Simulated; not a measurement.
A run on In$_{2}$Se$_{3}$ that went wrong

The input below was meant for crystalline In$_{2}$Se$_{3}$, with PBE, plane waves and PAW.

```yaml
crystal:
  lattice:
    - [3.9754087609, 0.0, 0.0]
    - [1.986098734, 3.4440312671, 0.0]
    - [0.0164400351, 0.028333768, 9.864078364]
  atoms:
    - { symbol: In, position: [0.33315194, 0.33416877, 0.8103707] }
    - { symbol: In, position: [0.66684806, 0.66583123, 0.1896293] }
    - { symbol: Se, position: [0.0, 0.0, 0.0] }
    - { symbol: Se, position: [0.3334388, 0.33118431, 0.32365472] }
    - { symbol: Se, position: [0.6665612, 0.66881569, 0.67634528] }
basis:
  ecutwfc: 420
kpoints:
  mp_grid: { grid: [10, 10, 4] }
hamiltonian:
  xc: pbe
scf:
  occupations: { method: gaussian, width: 0.01 }
  max_iter: 2
output:
  forces: true
  stress: true
  eigenvalues: true
```

Command:

```bash
dft run input.yaml --threads 1 --pin off --max-ram 2560MiB --backend cpu --events-out ev --progress --plain --runs-dir out
```

The program printed (HF is the Harris–Foulkes energy, dr2 the density residual in eV):

```text
Pseudopotential: In, paw, valence charge 13, recommended cutoff 420 eV (normal)
Pseudopotential: Se, paw, valence charge 16, recommended cutoff 420 eV (normal)
Crystal: 5 atoms, lattice volume = 135.053 Å³
Basis set: ecut = 420 eV, 2667 PW (Γ), exchange–correlation on 54×54×144 points (8 copies of the dense FFT grid, shifted against one another)
Bands: 45, of which v1, the nominal top of the filled ones, is band 37 counted from 1 (36 counted from 0)
Symmetry: 2 space group operations
Space group: P-1 (ITA 2), of the structure as read, at distance tolerance 5.1e-5 Å
k-points: 204 of 400
Initial density: superposition of atomic densities, corrected by the library's trained network
SCF iter   1: HF=-27605.309822 eV  Δρ=1.34e-3  dr2=6.19e-3
SCF iter   2: HF=-27605.308967 eV  Δρ=7.42e-4  dr2=1.05e-3
Error: did not converge after 2 iterations: dr2 = 1.05e-3 (threshold 1.00e-7), under the density mixer `msr1`, which `scf.mixing.algorithm: auto` chose by the deck's other keys (type `scf.mixing.algorithm: msr1` to keep it); raise `scf.max_iter`, which need not help a stalled SCF …
```

Problem. What is the cause?
A. Starting moments without spin polarisation
B. A Hubbard U on a shell that the atom lacks
C. Cartesian positions typed as fractional ones
D. A cutoff meant in rydberg typed as eV
E. Too few SCF iterations allowed

Solution. E. The limit came before the density residual met its threshold. The cure is a higher or no limit.

Fix:

```diff
 scf:
-  max_iter: 2
```

With the mended input the run converges and gives a largest force of 0.238 eV/Å, a pressure of 1.82 GPa.

Time of the mended run: 2.7 min on 1 thread of AMD EPYC (Zen 3), with other jobs on the host, peak memory 0.98 GiB.